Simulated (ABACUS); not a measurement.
A run of ABACUS 3.10.1:

The input INPUT:

```
INPUT_PARAMETERS
suffix              TlF
calculation         scf
basis_type          pw
pseudo_dir          ./
symmetry            1
dft_functional      pbe
ecutwfc             84
pseudo_rcut         10
nspin               1
nbands              14
ks_solver           dav
smearing_method     fd
smearing_sigma      0.00367493
scf_thr             1e-08
scf_nmax            100
mixing_type         broyden
mixing_beta         0.7
cal_force           1
cal_stress          1
kpar                4
```

The input STRU:

```
ATOMIC_SPECIES
Tl 204.3800 Tl.upf
F 18.9984 F.upf

LATTICE_CONSTANT
1.8897261246

LATTICE_VECTORS
0.0000000000 2.7475000000 3.0400000000
2.5900000000 0.0000000000 3.0400000000
2.5900000000 2.7475000000 0.0000000000

ATOMIC_POSITIONS
Direct

Tl
0.0
1
0.0000000000 0.0000000000 0.0000000000 1 1 1

F
0.0
1
0.5000000000 0.5000000000 0.5000000000 1 1 1
```

Contents of KPT:

```
K_POINTS
0
Gamma
8 8 8 0 0 0
```

Potentials or basis: PseudoDojo NC SR 0.4.1 PBE standard, plane waves.

The run is started by

```bash
$ OMP_NUM_THREADS=1 mpirun -np 4 abacus > log
```

Hardware: 4 MPI ranks on AMD EPYC 9R14 (Zen 4) (shared host).

Q: How long does it take, and how much memory?

A: It took 17 s on 4 MPI ranks on AMD EPYC 9R14 (Zen 4), with other jobs on the host, peak memory 0.44 GiB a rank. Counts: scf iterations 9, k points 95, bands 14, ranks 4.
